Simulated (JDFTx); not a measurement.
HgS in JDFTx: convergence with k mesh

Input of the first run (k mesh 1 × 1 × 1); the others differ in this setting and in those tied to it:

The input HgS.in:

```
include HgS.lattice
coords-type Lattice
include HgS.ionpos

ion-species pseudo/Hg.upf
ion-species pseudo/S.upf
elec-cutoff 30 240
elec-ex-corr lda-PW
kpoint-folding 1 1 1
elec-smearing Fermi 0.0018374661
elec-n-bands 19
electronic-SCF nIterations 100 energyDiffThreshold 1e-09
electronic-minimize nIterations 30 energyDiffThreshold 1e-7
converge-empty-states yes
forces-output-coords Cartesian

dump-name run.$VAR
dump End Ecomponents EigStats BandEigs Kpoints Forces Stress
```

The input HgS.lattice:

```
lattice \
    0.0000000000     5.5290551817     5.5290551817 \
    5.5290551817     0.0000000000     5.5290551817 \
    5.5290551817     5.5290551817     0.0000000000
```

HgS.ionpos

```
ion Hg     0.0000000000     0.0000000000     0.0000000000 1
ion S      0.7500000000     0.7500000000     0.7500000000 1
```

Potentials or basis: PseudoDojo-SR-LDA-0.4.1-stringent.

Command:

```console
$ jdftx -c 1 -i HgS.in -o HgS.out
```

Measurements of this composition are mostly on another form, of space group No. 152.

Hardware: 1 thread of Intel(R) Xeon(R) Platinum 8488C (Sapphire Rapids) (shared host).

```
      k mesh  energy less the tightest run, at zero smearing (meV/atom)  pressure (GPa)  SCF cycles  CPU time (s)  peak memory (GiB)
   1 × 1 × 1                                                    5217.60           51.39          13           4.2               0.08
   2 × 2 × 2                                                     505.54            2.02          13           7.4               0.08
   3 × 3 × 3                                                     106.71           -0.53          14           9.3               0.09
   4 × 4 × 4                                                      27.69           -1.22          14            16               0.09
   5 × 5 × 5                                                       8.50           -1.43          14            20               0.09
   6 × 6 × 6                                                       3.01           -1.50          14            32               0.09
   8 × 8 × 8                                                       0.44           -1.53          14            55               0.12
10 × 10 × 10                                                       0.00           -1.53          14            85               0.16
```

Against the tightest run, the energy stays within 1 meV/atom from 8 × 8 × 8 on; the pressure stays within 0.1 GPa from 6 × 6 × 6 on. Meshes of other sizes hit other points, so gaps and Fermi surfaces needn't settle smoothly. The tightest run that finished is the yardstick and may itself not be fully converged.

Caveat, for the tightest run too: the empty levels aren't tightly converged. The run has no spin-orbit coupling, so splittings on Hg are missing.
